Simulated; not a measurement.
Runs of the program on HfS2. The structure is trigonal, space group P-3m1 (No. 164). The conventional cell has a = 3.640 Å, b = 3.640 Å, c = 6.056 Å, α = 90.00°, β = 90.00°, γ = 120.00°. Hf (site symmetry -3m) is surrounded by 6 S at 2.54 Å. Around S (site symmetry 3m) lie 3 Hf at 2.54 Å. The cell is a database's computed one.

| screening (1/Å) | gap on the mesh (eV) | pressure (GPa) | largest force (eV/Å) |
| --- | --- | --- | --- |
| 0.3 | 1.91 | 1.4 | 0.05 |
| 0.1 | 2.42 | (a) | 0.03 |
| 0.15 | 2.26 | 1.3 | 0.03 |
| 0.2 | 2.12 | 1.3 | (b) |

Alike in all rows: task single point; level HSE06 form with a typed share of exact exchange; potentials or basis built-in PAW; no spin polarisation; cell as given; k mesh 4 × 4 × 3; cutoff (eV) 420; smearing fermi-dirac 0.05 eV; the mesh is coarse, so values aren't converged.

**Question.** Estimate the missing entries.

**Answer.** (a) 1.2; (b) 0.04.

Caveats: all runs use coarse meshes; odd divisions of the mesh miss points on the zone boundary, where band edges often lie, so the gap on the mesh can be too wide; spin-orbit coupling is left out, which moves the levels of the heavy elements; the PAW data sets come from PBE, with cores solved anew for the run's functional, which leaves a small shift of forces and pressure; the thresholds are loose for stress.

A k mesh can miss the band edges, and the runs leave out spin-orbit coupling on Hf.

Time and hardware: 4 timed runs behind this (inputs of 3 atoms) took 17 s of wall time each, on 2 threads of Arm Neoverse V2. Launch command: `dft run input.yaml --threads 2 --pin off --max-ram 5632MiB --backend cpu --events-out ev --progress --plain --runs-dir out`. The hosts were shared with other jobs. The program was a development build.
